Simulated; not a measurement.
The system is Pd.

```
Pd
1.0
     0.00000    1.94650    1.94650
     1.94650    0.00000    1.94650
     1.94650    1.94650    0.00000
Pd
1
Direct
  0.00000 0.00000 0.00000
```

Program: an electronic-structure code. Alike in all runs: task band structure; potentials or basis all-electron LAPW, scalar-relativistic; no spin polarisation; cell as given; k mesh 12 × 12 × 12; cutoff (eV) 266; smearing fermi-dirac 0.05 eV; basis error allowed 0.001 eV/atom.

**Question.** Order these runs on this cell by their pressure, lowest first.
A. level PBEsol
B. level r2SCAN
C. level LDA

**Answer.** C (-8.7 GPa), A (-3.0 GPa), B (2.1 GPa).

Runs at the PBE level aren't shown here.

Run times: 3 timed runs behind this took 8 to 11 s of wall time each, on one thread of Arm Neoverse V1. The hosts were shared, and the program was a development build.
